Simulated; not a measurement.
**Point defect: Co on a Ge site in GeSe$_{2}$**

These are results of DFT PBE, scalar-relativistic, plane waves, PAW, not measurements. Run with 420 eV cutoff, 2×2×2 k-mesh, Gaussian smearing of 0.01 eV, collinear spin.

Host crystal, relaxed:

```cif
data_structure
_symmetry_space_group_name_H-M 'P 1'
_symmetry_Int_Tables_number 1
_cell_length_a 6.4647
_cell_length_b 6.4647
_cell_length_c 6.4647
_cell_angle_alpha 124.276
_cell_angle_beta 124.276
_cell_angle_gamma 82.741
_cell_volume 177.13
loop_
_atom_site_label
_atom_site_type_symbol
_atom_site_fract_x
_atom_site_fract_y
_atom_site_fract_z
_atom_site_occupancy
Ge1 Ge 0.75000 0.25000 0.50000 1
Ge2 Ge 0.00000 0.00000 0.00000 1
Se1 Se 0.64003 0.62500 0.51503 1
Se2 Se 0.37500 0.89003 0.01503 1
Se3 Se 0.87500 0.35997 0.98497 1
Se4 Se 0.10997 0.12500 0.48497 1
```

Supercell of 48 atoms, rows in host cell vectors: 0 2 2; -2 0 -2; 0 -2 0. Atoms relax at the host's cell, keeping the symmetry that the supercell leaves at the site. The cell is small, so energies carry finite-size errors of tenths of an eV. The host's Kohn–Sham gap is 1.61 eV. Atoms are taken from and returned to the elements' standard states. Charged cells are corrected for image charges with the computed static dielectric tensor (mean 10.5) and aligned with the host's potential at far atoms (alignment terms reach 0.06 eV). No band-filling term is added, and the Fermi level counts from the host's valence band top.

Defect: Co on a Ge site at (0.750, 0.250, 0.500) of the host cell.

Task: What is the formation energy of the neutral defect?

Result: 1.37 eV.

Task: Does the neutral defect carry a moment, and how do its surroundings relax?

Result: It changes the cell's moment by 3.00 μB. The nearest neighbours before are 4 Se at 2.40 Å; after relaxation the atoms near the site are 4 Se at 2.28 Å; the largest move is 0.18 Å.

Task: Charges +1, 0, -1 were computed. Which is stable where in the gap?

Result: Among the charges computed the stable one is 0 at the valence band top, changing to -1 at 0.71 eV. In charge +1 the extra carrier would gain by moving to a band edge of the host, so it isn't bound in the gap. In charge +1 the cell has partly filled bands: a level of the defect may be part filled, the carrier may sit in the host's bands, or levels may cross between the k points, so transitions that involve it are doubtful. Levels between neighbouring charges: (+1/0) -0.01 eV, (0/-1) 0.71 eV.

Cost: 4 runs of about 55 core-minutes in all, on AMD EPYC 9R45 (Zen 5) (shared hosts).